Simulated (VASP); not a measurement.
# Sr3SnO (Pm-3m) in VASP: a series of runs

One crystal, Sr3SnO, is run at these levels: AM05; tasks: relaxation of cell and atoms.

Program: VASP 6.6.1. These are calculated values, not measurements. Logs are shortened: lines on timing, memory, paths and dates and some standing lists are left out, and cuts for length are marked.

## Step 1: The structure

The structure is cubic, space group Pm-3m (No. 221). Conventional cell: a = 5.120 Å, b = 5.120 Å, c = 5.120 Å, α = 90.00°, β = 90.00°, γ = 90.00°. Sr (site symmetry 4/mmm) has 2 O at 2.56 Å as nearest neighbours. Sn (site symmetry m-3m) has 12 Sr at 3.62 Å as nearest neighbours. Around O (site symmetry m-3m) lie 6 Sr at 2.56 Å.

## Step 2: Relaxation of cell and atoms, AM05

Input file INCAR:

```
  ALGO = Normal
  EDIFF = 1E-6
  EDIFFG = -0.01
  ENCUT = 600
  GGA = AM
  IBRION = 2
  ISIF = 3
  ISMEAR = 0
  LASPH = True
  LCHARG = False
  LREAL = False
  LWAVE = False
  NELM = 80
  NSW = 90
  PREC = Accurate
  SIGMA = 0.03
```

Input file KPOINTS:

```
k-points
0
Gamma
  8 8 8
```

Input file POSCAR:

```
Sr3SnO
1.0
    5.1200000000      0.0000000000      0.0000000000
    0.0000000000      5.1200000000      0.0000000000
    0.0000000000      0.0000000000      5.1200000000
Sr Sn O
3 1 1
Direct
    0.0000000000      0.5000000000      0.5000000000
    0.5000000000      0.0000000000      0.5000000000
    0.5000000000      0.5000000000      0.0000000000
    0.0000000000      0.0000000000      0.0000000000
    0.5000000000      0.5000000000      0.5000000000
```

Potentials or basis: VASP PAW PBE potentials, release 64 (Sr_sv, Sn_d, O).

Command:

```
cat potpaw_PBE.64/Sr_sv/POTCAR potpaw_PBE.64/Sn_d/POTCAR potpaw_PBE.64/O/POTCAR > POTCAR
mpirun -np 1 vasp_std > vasp.out
```

OUTCAR:

```text
EDIFF = 1E-6
   EDIFFG = -0.01
   ENCUT = 600
   GGA = AM
   IBRION = 2
   ISIF = 3
   ISMEAR = 0
   LASPH = True
   LREAL = False
   NELM = 80
   NSW = 90
   PREC = Accurate

 ion  position               nearest neighbor table
   1  0.000  0.500  0.500-   5 2.56   5 2.56   4 3.62   2 3.62   3 3.62   4 3.62   2 3.62   4 3.62
                             4 3.62   2 3.62   3 3.62   3 3.62   3 3.62   2 3.62
   2  0.500  0.000  0.500-   5 2.56   5 2.56   4 3.62   1 3.62   3 3.62   4 3.62   1 3.62   3 3.62
                             3 3.62   3 3.62   1 3.62   4 3.62   4 3.62   1 3.62
   3  0.500  0.500  0.000-   5 2.56   5 2.56   4 3.62   1 3.62   1 3.62   2 3.62   2 3.62   2 3.62
                             4 3.62   2 3.62   1 3.62   4 3.62   1 3.62   4 3.62
   4  0.000  0.000  0.000-   1 3.62   2 3.62   3 3.62   1 3.62   2 3.62   1 3.62   3 3.62   1 3.62
                             2 3.62   3 3.62   2 3.62   3 3.62
   5  0.500  0.500  0.500-   1 2.56   2 2.56   3 2.56   3 2.56   2 2.56   1 2.56

  LATTYP: Found a simple cubic cell.
 ALAT       =     5.1200000000

  Lattice vectors:

 A1 = (   5.1200000000,   0.0000000000,   0.0000000000)
 A2 = (   0.0000000000,   5.1200000000,   0.0000000000)
 A3 = (   0.0000000000,   0.0000000000,   5.1200000000)

Analysis of symmetry for initial positions (statically):
=====================================================================
 Subroutine PRICEL returns:
 Original cell was already a primitive cell.

 Routine SETGRP: Setting up the symmetry group for a
 simple cubic supercell.

 Subroutine GETGRP returns: Found 48 space group operations
 (whereof 48 operations were pure point group operations)
 out of a pool of 48 trial point group operations.

The static configuration has the point symmetry O_h .

Analysis of symmetry for dynamics (positions and initial velocities):
=====================================================================
 Subroutine PRICEL returns:
 Original cell was already a primitive cell.

 Routine SETGRP: Setting up the symmetry group for a
 simple cubic supercell.

 Subroutine GETGRP returns: Found 48 space group operations
 (whereof 48 operations were pure point group operations)
 out of a pool of 48 trial point group operations.

The dynamic configuration has the point symmetry O_h .

 Subroutine INISYM returns: Found 48 space group operations
 (whereof 48 operations are pure point group operations),
 and found     1 'primitive' translations

----------------------------------------------------------------------------------------

                                     Primitive cell

  volume of cell :     134.2177

  direct lattice vectors                    reciprocal lattice vectors
     5.120000000  0.000000000  0.000000000     0.195312500  0.000000000  0.000000000
     0.000000000  5.120000000  0.000000000     0.000000000  0.195312500  0.000000000
     0.000000000  0.000000000  5.120000000     0.000000000  0.000000000  0.195312500

  length of vectors
     5.120000000  5.120000000  5.120000000     0.195312500  0.195312500  0.195312500

  position of ions in fractional coordinates (direct lattice)
     0.000000000  0.500000000  0.500000000
     0.500000000  0.000000000  0.500000000
     0.500000000  0.500000000  0.000000000
     0.000000000  0.000000000  0.000000000
     0.500000000  0.500000000  0.500000000

  ion indices of the primitive-cell ions
   primitive index   ion index
                 1           1
                 2           2
                 3           3
                 4           4
                 5           5

----------------------------------------------------------------------------------------

 KPOINTS: k-points

Automatic generation of k-mesh.
 Grid dimensions read from file:
 generate k-points for:    8    8    8

 Generating k-lattice:

  Cartesian coordinates                     Fractional coordinates (reciprocal lattice)
     0.024414062  0.000000000  0.000000000     0.125000000  0.000000000  0.000000000
     0.000000000  0.024414062  0.000000000     0.000000000  0.125000000  0.000000000
     0.000000000  0.000000000  0.024414062     0.000000000  0.000000000  0.125000000

  Length of vectors
     0.024414062  0.024414062  0.024414062

  Shift w.r.t. Gamma in fractional coordinates (k-lattice)
     0.000000000  0.000000000  0.000000000

 Subroutine IBZKPT returns following result:
 ===========================================

 Found     35 irreducible k-points:

 Following reciprocal coordinates:
            Coordinates               Weight
  0.000000  0.000000  0.000000      1.000000
  0.125000  0.000000  0.000000      6.000000
  0.250000  0.000000  0.000000      6.000000
  0.375000  0.000000  0.000000      6.000000
  0.500000  0.000000  0.000000      3.000000
  0.125000  0.125000  0.000000     12.000000
[... 16 lines left out ...]
  0.375000  0.375000  0.125000     24.000000
  0.500000  0.375000  0.125000     24.000000
 [... further k-points ...]
   k-points           NKPTS =     35   k-points in BZ     NKDIM =     35   number of bands    NBANDS=     30
   number of dos      NEDOS =    301   number of ions     NIONS =      5
   total plane-waves  NPLWV =  74088
   dimension x,y,z NGX =    42 NGY =   42 NGZ =   42
   dimension x,y,z NGXF=    84 NGYF=   84 NGZF=   84
   ions per type =               3   1   1
   NGX,Y,Z   is equivalent  to a cutoff of  13.64, 13.64, 13.64 a.u.
   NGXF,Y,Z  is equivalent  to a cutoff of  27.27, 27.27, 27.27 a.u.
 SYSTEM =  unknown system
   PREC   = accura    normal or accurate (medium, high low for compatibility)
   ISTART =      0    job   : 0-new  1-cont  2-samecut
   ICHARG =      2    charge: 1-file 2-atom 10-const
   ISPIN  =      1    spin polarized calculation?
   LNONCOLLINEAR =      F non collinear calculations
   LSORBIT =      F    spin-orbit coupling
   LASPH  =      T    aspherical Exc in radial PAW
   ENCUT  =  600.0 eV  44.10 Ry    6.64 a.u.  10.23 10.23 10.23*2*pi/ulx,y,z
   NELM   =     80;   NELMIN=  2; NELMDL= -5     # of ELM steps
   EDIFF  = 0.1E-05   stopping-criterion for ELM
   LREAL  =      F    real-space projection
   EDIFFG = -.1E-01   stopping-criterion for IOM
   NSW    =     90    number of steps for IOM
   IBRION =      2    ionic relax: 0-MD 1-quasi-New 2-CG
   NFREE  =      1    steps in history (QN), initial steepest desc. (CG)
   ISIF   =      3    stress and relaxation
   ISYM   =      2    0-nonsym 1-usesym 2-fastsym
   POTIM  = 0.5000    time-step for ionic-motion
   TEBEG  =    0.0;   TEEND  =   0.0 temperature during run
   PSTRESS=    0.0 pullay stress
   NELECT =      50.0000    total number of electrons
   NUPDOWN=      -1.0000    fix difference up-down
   EMIN   =  10.00;   EMAX   =-10.00  energy-range for DOS
   EFERMI =   0.00;   METHOD = LEGACY
   ISMEAR =     0;   SIGMA  =   0.03  broadening in eV -4-tet -1-fermi 0-gaus
   EFERMI_NEDOS =   21; number of points for ismear=-14 and -15
   IALGO  =     38    algorithm
   IMIX   =      4    mixing-type and parameters
     AMIX     =   0.40;   BMIX     =  1.00
     AMIX_MAG =   1.60;   BMIX_MAG =  1.00
  volume/ion in A,a.u.               =      26.84       181.15
  Fermi-wavevector in a.u.,A,eV,Ry     =   1.177954  2.226010 18.879102  1.387575
  Thomas-Fermi vector in A             =   2.314291
   LORBIT       =      0    0 simple, 1 ext, 2 COOP (PROOUT), +10 PAW based schemes
   GGA     = AM    functional components
   LHFCALC =     F    Hartree Fock is set to
   AEXX    =    0.0000 exact exchange contribution
   IVDW    =     0    specifies the selected vdW correction
   LEPSILON=     F    determine dielectric tensor
   LRPA    =     F    only Hartree local field effects (RPA)
 conjugate gradient relaxation of ions
 non-spin polarized calculation
 Gauss-broadening in eV      SIGMA  =   0.03
  energy-cutoff  :      600.00
  volume of cell :      134.22
 maximum number of plane-waves:      4524
 NGX is ok and might be reduce to    42
   NGX = 21   NGY = 21   NGZ = 21

--------------------------------------- Ionic step        1  -------------------------------------------

 number of electron      49.9999987 magnetization

 Free energy of the ion-electron system (eV)
  ---------------------------------------------------
  ext. energy  EPLUGINS =         0.00000000
  ---------------------------------------------------
  free energy    TOTEN  =       -21.64911263 eV

  energy without entropy =      -21.64898841  energy(sigma->0) =      -21.64905052

------------------------ aborting loop because EDIFF is reached ----------------------------------------

  FORCE on cell =-STRESS in cart. coord.  units (eV):
  Direction    XX          YY          ZZ          XY          YZ          ZX
  --------------------------------------------------------------------------------------
  -------------------------------------------------------------------------------------
  Total       -0.0640465     -0.0640465     -0.0640465     -0.0000000      0.0000000     -0.0000000
  in kB       -0.7645323     -0.7645323     -0.7645323     -0.0000000      0.0000000     -0.0000000
  external PRESSURE =      -0.7645323 kB  Pullay stress =       0.0000000 kB

 VOLUME and BASIS-vectors are now :
 -----------------------------------------------------------------------------
  energy-cutoff  :      600.00
  volume of cell :      134.22
      direct lattice vectors                 reciprocal lattice vectors
     5.120000000  0.000000000  0.000000000     0.195312500  0.000000000  0.000000000
     0.000000000  5.120000000  0.000000000     0.000000000  0.195312500  0.000000000
     0.000000000  0.000000000  5.120000000     0.000000000  0.000000000  0.195312500

 POSITION                                       TOTAL-FORCE (eV/Angst)
 -----------------------------------------------------------------------------------
      0.00000      2.56000      2.56000         0.000000      0.000000      0.000000
      2.56000      0.00000      2.56000         0.000000      0.000000      0.000000
      2.56000      2.56000      0.00000         0.000000      0.000000      0.000000
      0.00000      0.00000      0.00000         0.000000      0.000000      0.000000
      2.56000      2.56000      2.56000         0.000000      0.000000      0.000000
 -----------------------------------------------------------------------------------
    total drift:                                0.000000     -0.000000     -0.000000

  FREE ENERGIE OF THE ION-ELECTRON SYSTEM (eV)
  ---------------------------------------------------
  free  energy   TOTEN  =       -21.6491126303 eV

  energy  without entropy=      -21.6489884064  energy(sigma->0) =      -21.64905052

--------------------------------------- Ionic step        2  -------------------------------------------

 number of electron      49.9999987 magnetization

 Free energy of the ion-electron system (eV)
  ---------------------------------------------------
  ext. energy  EPLUGINS =         0.00000000
  ---------------------------------------------------
  free energy    TOTEN  =       -21.64915945 eV

  energy without entropy =      -21.64903523  energy(sigma->0) =      -21.64909734

 E-fermi :   4.2774     XC(G=0):  -9.4383

 val. band max:        4.1730967594   @ k =   0.1250   0.0000   0.0000
 cond. band min:       4.2979435462   @ k =   0.1250   0.0000   0.0000
 fundamental gap:      0.1248467868
 Fermi energy:         4.2774215122

 k-point     1 :       0.0000    0.0000    0.0000
  band No.  band energies     occupation
      1     -31.4497      2.00000
      2     -31.3196      2.00000
      3     -31.3196      2.00000
      4     -16.0761      2.00000
      5     -16.0761      2.00000
      6     -16.0761      2.00000
[... 781 lines left out ...]
     29       6.5985      0.00000
     30       6.7505      0.00000

 [... further k-points ...]

------------------------ aborting loop because EDIFF is reached ----------------------------------------

  FORCE on cell =-STRESS in cart. coord.  units (eV):
  Direction    XX          YY          ZZ          XY          YZ          ZX
  --------------------------------------------------------------------------------------
  -------------------------------------------------------------------------------------
  Total        0.0103063      0.0103063      0.0103063      0.0000000      0.0000000      0.0000000
  in kB        0.1232558      0.1232558      0.1232558      0.0000000      0.0000000      0.0000000
  external PRESSURE =       0.1232558 kB  Pullay stress =       0.0000000 kB

 VOLUME and BASIS-vectors are now :
 -----------------------------------------------------------------------------
  energy-cutoff  :      600.00
  volume of cell :      133.97
      direct lattice vectors                 reciprocal lattice vectors
     5.116836074  0.000000000 -0.000000000     0.195433269  0.000000000  0.000000000
    -0.000000000  5.116836074  0.000000000    -0.000000000  0.195433269 -0.000000000
    -0.000000000  0.000000000  5.116836074     0.000000000 -0.000000000  0.195433269

 POSITION                                       TOTAL-FORCE (eV/Angst)
 -----------------------------------------------------------------------------------
     -0.00000      2.55842      2.55842         0.000000      0.000000      0.000000
      2.55842      0.00000      2.55842        -0.000000      0.000000      0.000000
      2.55842      2.55842      0.00000        -0.000000     -0.000000      0.000000
      0.00000      0.00000      0.00000        -0.000000     -0.000000      0.000000
      2.55842      2.55842      2.55842         0.000000      0.000000      0.000000
 -----------------------------------------------------------------------------------
    total drift:                                0.000000     -0.000000     -0.000000

  FREE ENERGIE OF THE ION-ELECTRON SYSTEM (eV)
  ---------------------------------------------------
  free  energy   TOTEN  =       -21.6491594526 eV

  energy  without entropy=      -21.6490352279  energy(sigma->0) =      -21.64909734

 reached required accuracy - stopping structural energy minimisation
```

It took 2 min on 1 thread of Intel Xeon 6975P-C (Granite Rapids), shared host; peak memory 0.38 GiB.

Results:

- Free energy: -21.6492 eV
- Relaxed volume: 26.79 Å³/atom
- Relaxed cell: a = 5.117 Å, b = 5.117 Å, c = 5.117 Å, α = 90.00°, β = 90.00°, γ = 90.00°
- Space group after relaxing (to 0.05 Å): Pm-3m (No. 221)
- Energy gained by relaxing: 0.0 meV/atom
- Ionic steps: 2
- Pressure after relaxing: 0.0 GPa
- Band gap on the k mesh: none (metal or under the smearing width)

Final structure:
```
Sr Sn O
1.0
     5.11684    0.00000    0.00000
     0.00000    5.11684    0.00000
     0.00000    0.00000    5.11684
Sr Sn O
3 1 1
Direct
  0.00000 0.50000 0.50000
  0.50000 0.00000 0.50000
  0.50000 0.50000 0.00000
  0.00000 0.00000 0.00000
  0.50000 0.50000 0.50000
```

Caveat: the PAW data sets were made with another functional, which shifts forces and pressure a little.

## Step 3: Relaxation of cell and atoms, AM05

Edit INCAR of step 2 so:

```diff
@@ -1,4 +1,4 @@
   ALGO = Normal
-  EDIFF = 1E-6
-  EDIFFG = -0.01
+  EDIFF = 1E-7
+  EDIFFG = -0.005
   ENCUT = 600
```

KPOINTS is that of step 2.

Input file POSCAR:

```
Sr3SnO                                  
1.0
    5.1168360741      0.0000000000     -0.0000000000
   -0.0000000000      5.1168360741      0.0000000000
   -0.0000000000      0.0000000000      5.1168360741
  Sr              Sn              O             
     3     1     1
Direct
     0.0000000000000000    0.5000000000000000    0.5000000000000000
     0.5000000000000000    0.0000000000000000    0.5000000000000000
     0.5000000000000000    0.5000000000000000    0.0000000000000000
     0.0000000000000000    0.0000000000000000    0.0000000000000000
     0.5000000000000000    0.5000000000000000    0.5000000000000000
```

Potentials or basis: VASP PAW PBE potentials, release 64 (Sr_sv, Sn_d, O).

Command:

```
cat potpaw_PBE.64/Sr_sv/POTCAR potpaw_PBE.64/Sn_d/POTCAR potpaw_PBE.64/O/POTCAR > POTCAR
mpirun -np 1 vasp_std > vasp.out
```

Run time: 94 s. Hardware: 1 thread of Intel Xeon 6975P-C (Granite Rapids), shared host; peak memory 0.37 GiB.

The run converged. Its results:

```yaml
Free_energy: -21.6491 eV
Pressure_after_relaxing: 0.0 GPa
Band_gap_on_the_k_mesh: none (metal or under the smearing width)
```

Final structure:
```
Sr Sn O
1.0
     5.11684    0.00000    0.00000
     0.00000    5.11684    0.00000
     0.00000    0.00000    5.11684
Sr Sn O
3 1 1
Cartesian
  0.0000 2.5584 2.5584
  2.5584 0.0000 2.5584
  2.5584 2.5584 0.0000
  0.0000 0.0000 0.0000
  2.5584 2.5584 2.5584
```

Levels at points of the mesh, in eV from the Fermi level:
```tsv
k point	band 21	band 22	band 23	band 24	band 25	band 26	band 27	band 28	band 29	band 30
(0.00, 0.00, 0.00)	-3.40	-3.40	-0.11	-0.11	0.21	0.21	0.21	0.66	0.66	0.66
(0.50, 0.00, 0.00)	-3.53	-3.53	-2.84	-0.75	-0.75	1.17	1.18	2.32	2.50	2.87
(0.50, 0.50, 0.00)	-4.71	-3.67	-1.90	-1.90	-1.04	1.70	2.32	2.32	2.34	2.34
(0.50, 0.50, 0.50)	-4.85	-4.85	-0.97	-0.97	-0.97	0.94	0.94	0.94	2.92	2.92
```

Caveat: the relaxation stopped at its first step, so nothing moved; the PAW data sets were made with another functional, which shifts forces and pressure a little.
